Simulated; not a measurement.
# Ta3N5: the band gap up the ladder of functionals

The task here is to estimate one member of a computed series from the others.

Code: an electronic-structure code. PAW datasets, plane waves. Computed at 0 K without zero-point motion; spin polarisation is off.

## The cell

The cell was relaxed beforehand with r2SCAN.

Space group Cmcm (No. 63), orthorhombic; a = 3.872 Å, b = 10.260 Å, c = 10.297 Å in the conventional setting, 12.79 Å³ an atom. Ta has 6 N at 2.05–2.14 Å; Ta has 6 N at 1.95–2.26 Å; N has 3 Ta at 1.95–2.05 Å; N has 4 Ta at 2.03–2.26 Å; N has 4 Ta at 2.05–2.23 Å.

Coordinates:

```
CELL_PARAMETERS angstrom
1.93618 -5.13015 0.00000
1.93618 5.13015 0.00000
0.00000 0.00000 10.29725
ATOMIC_POSITIONS crystal
Ta 0.19675 0.80325 0.75000
Ta 0.86666 0.13334 0.94001
Ta 0.13334 0.86666 0.05999
Ta 0.13334 0.86666 0.44001
Ta 0.80325 0.19675 0.25000
Ta 0.86666 0.13334 0.55999
N 0.04698 0.95302 0.88126
N 0.69210 0.30790 0.07408
N 0.30790 0.69210 0.92592
N 0.69210 0.30790 0.42592
N 0.23696 0.76304 0.25000
N 0.30790 0.69210 0.57408
N 0.04698 0.95302 0.61874
N 0.95302 0.04698 0.38126
N 0.76304 0.23696 0.75000
N 0.95302 0.04698 0.11874
```

The first run:

The input, input.yaml:

```yaml
crystal:
  lattice:
    - [1.9361819111, -5.1301484529, 0.0]
    - [1.9361819111, 5.1301484529, 0.0]
    - [0.0, 0.0, 10.2972511978]
  atoms:
    - { symbol: Ta, position: [0.1967456575, 0.8032543425, 0.75] }
    - { symbol: Ta, position: [0.8666643494, 0.1333356506, 0.9400056497] }
    - { symbol: Ta, position: [0.1333356506, 0.8666643494, 0.0599943503] }
    - { symbol: Ta, position: [0.1333356506, 0.8666643494, 0.4400056497] }
    - { symbol: Ta, position: [0.8032543425, 0.1967456575, 0.25] }
    - { symbol: Ta, position: [0.8666643494, 0.1333356506, 0.5599943503] }
    - { symbol: "N", position: [0.0469849497, 0.9530150503, 0.881264784] }
    - { symbol: "N", position: [0.6920975666, 0.3079024334, 0.0740784341] }
    - { symbol: "N", position: [0.3079024334, 0.6920975666, 0.9259215659] }
    - { symbol: "N", position: [0.6920975666, 0.3079024334, 0.4259215659] }
    - { symbol: "N", position: [0.2369602323, 0.7630397677, 0.25] }
    - { symbol: "N", position: [0.3079024334, 0.6920975666, 0.5740784341] }
    - { symbol: "N", position: [0.0469849497, 0.9530150503, 0.618735216] }
    - { symbol: "N", position: [0.9530150503, 0.0469849497, 0.381264784] }
    - { symbol: "N", position: [0.7630397677, 0.2369602323, 0.75] }
    - { symbol: "N", position: [0.9530150503, 0.0469849497, 0.118735216] }
kpoints:
  mp_grid: { grid: [8, 8, 4] }
  band_path:
    path:
      - [[0.0, 0.0, 0.0], [-0.5, 0.5, 0.0], [-0.28561003989, 0.71438996011, 0.0]]
      - [[0.28561003989, 0.28561003989, 0.0], [0.0, 0.0, 0.0], [0.0, 0.0, 0.5], [0.28561003989, 0.28561003989, 0.5]]
      - [[-0.28561003989, 0.71438996011, 0.5], [-0.5, 0.5, 0.5], [-0.5, 0.5, 0.0]]
      - [[0.0, 0.0, 0.0], [2.202946198389e-18, 0.5, 0.0], [2.202946198389e-18, 0.5, 0.5], [0.0, 0.0, 0.5], [-0.5, 0.5, 0.5]]
    npoints: 10
hamiltonian:
  xc: pbe
scf:
  occupations: { method: fermi_dirac, width: 0.02 }
  n_extra_bands: 8
output:
  forces: true
  stress: true
  eigenvalues: true
```

Steps of the session up to this table: Band structure with PBE; Single point with r2SCAN; HSE06 at the same geometry; PBE+SOC at the same geometry; PBE0.

One table of the session follows, with a row left open; its other results are not shown here.

```
  level  gap (eV)
    PBE         ?
 r2SCAN      1.59
  HSE06      2.26
PBE+SOC      1.27
   PBE0      2.96
```

Estimate the missing values for PBE.

As computed: gap (eV): 1.26. In the column «gap (eV)» it is the lowest.

Meshes: PBE 8×8×4, r2SCAN 8×8×4, HSE06 4×4×2, PBE+SOC 8×8×4, PBE0 4×4×2

PBE reaches 56 % of the HSE06 value, and r2SCAN 71 %. PBE0 lies 0.70 eV above HSE06, which differs from it by screening the long-range exchange.

Caveats from the session: Warnings in the runs' records: stress scf threshold loose, stress exchange threshold loose.

Time and hardware: 5 timed runs behind this (inputs of 16 atoms) needed 25 s to 1.7 min of wall time each (median 31 s), on one NVIDIA H100 GPU, with 2 threads of AMD EPYC 7R13 (Zen 3). Of these: r2SCAN single point, 25 s; PBE band structure, 25 s; PBE0 single point, 93 s; HSE06 single point, 1.7 min. The times give a sense of scale, and aren't a controlled comparison. The hosts were shared with other jobs. The program was a development build.
